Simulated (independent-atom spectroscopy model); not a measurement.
Microprobe k-ratios of CaZrGeO₅

Material: CaZrGeO₅, density 4.288 g/cm³ (from a DFT-relaxed cell). k-ratios are calculated against notional pure-element standards by Monte Carlo with 8000 tracks; absorption is included, secondary fluorescence is not, and H to Be give no line. Absorption of lines under 1 keV comes from tables that are poor there, so their k-ratios are uncertain by tens of per cent; lines near an edge of the matrix are ill-defined too.

Beam 25 keV at normal incidence, take-off angle 40°.

```
 line  mass share (%)  k-ratio  k / mass fraction  escaping fraction  mean depth (nm)
Ca Kα            14.1    0.119               0.84               0.73              930
Zr Lα            32.1    0.231               0.72               0.51              990
Ge Lα            25.6    0.139               0.54               0.29             1000
 O Kα            28.2   0.0491               0.17               0.06             1100
```

Run: 1.2 s of CPU time on 1 thread of Intel(R) Xeon(R) Processor @ 2.60GHz (shared host), peak memory 0.87 GiB. The time includes the standards where they had not yet been cached.
